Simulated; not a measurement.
Relaxed sheet of HfS₃:

```
CELL_PARAMETERS angstrom
3.58126 0.00000 0.00000
0.00000 5.06957 0.00000
0.00000 0.00000 37.79791
ATOMIC_POSITIONS crystal
S 0.25000 0.63037 0.42228
S 0.25000 0.21636 0.42228
Hf 0.75000 0.42337 0.46345
S 0.75000 0.92337 0.48728
S 0.25000 0.42338 0.51272
Hf 0.25000 0.92338 0.53655
S 0.75000 0.13039 0.57772
S 0.75000 0.71638 0.57772
```

The calculation used DFT PBE+D3(BJ), scalar-relativistic, plane waves, PAW. Cutoff 420 eV; k points 8×6×1 on the computed 8-atom cell (Γ-centred); Gaussian smearing, width 0.02 eV; no spin polarisation. No periodic images along c.

Atoms relax at each strain; stress is positive in compression. Unstrained: gap 1.06 eV, thickness 5.876 Å.

(1) How does it respond to strain along y (x held) of -2, +2, +5 %?

Spin-orbit coupling is left out, which matters for the bands of heavy elements.

Results:

(1)
```
strain (%)  ΔE (meV/cell)  σxx (N/m)  σyy (N/m) gap thickness (Å)
        -2           25.1       0.34       2.31  1.00 eV          5.911
        +2           21.4      -0.30      -1.81  1.12 eV          5.840
        +5          118.8      -0.71      -3.78  1.13 eV          5.789
```

Run times: 5 of the runs behind this (inputs of 8 atoms) needed 2.2 to 3 min of wall time each (median 2.6 min), on 2 threads of Intel Xeon Platinum 8375C (Ice Lake) or Intel Xeon Platinum 8488C (Sapphire Rapids). The hosts were shared, and the program was a development build.
